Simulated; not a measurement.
YOBr (R-3m) from a database of computed structures, relaxed with r2SCAN+rVV10, was run in a plane-wave code under altered settings. All numbers are computed, without spin polarisation but where a row says otherwise.

```xyz
6
Lattice="1.9085 1.1019 9.8912 -1.9085 1.1019 9.8912 0.0000 -2.2037 9.8912" Properties=species:S:1:pos:R:3 pbc="T T T"
Y     0.0000    0.0000   21.1996
Y     0.0000    0.0000    8.4740
Br    0.0000    0.0000   26.3358
Br    0.0000    0.0000    3.3378
O     0.0000    0.0000   18.9324
O     0.0000    0.0000   10.7412
```

The base run's other keys:
```yaml
kpoints:
  mp_grid: { grid: [4, 4, 4] }
hamiltonian:
  xc: hse06
scf:
  occupations: { method: fixed }
  n_extra_bands: 5
```

It takes 15 iterations with 2433 plane waves at 420 eV and 13 k points, and leaves a mean stress of +0.53 GPa. The gap over this mesh is 5.230 eV. It ran on 4 threads of Arm Neoverse N1, with other jobs on the host.

Outcomes, with energy and stress as changes against the base:
```tsv
setting	outcome	ΔF (meV/atom)	Δ mean stress (GPa)	gap on the mesh (eV)	iterations	wall time
hamiltonian.xc: hf	converged	–	+5.3	12.113	28	69 s
basis.ecutwfc: 750	cut off	–	–	–	15	2.7 min
```
A dash marks a value that wasn't obtained or can't be compared. «Cut off» means the job's short time limit, which needn't be the setting's fault. Stress is positive in compression. The base took 47 s.

- hamiltonian.xc: hf. The mean stress moves by +5.3 GPa and the gap on the mesh by +6.883 eV (to 12.113). It's another functional on the same cell, so totals aren't comparable.
- basis.ecutwfc: 750. It was cut off at its time limit, after 15 iterations (the base needs 15).

The runs are scalar-relativistic, without spin-orbit coupling.

The program warns that its thresholds are loose for a hybrid's stress.
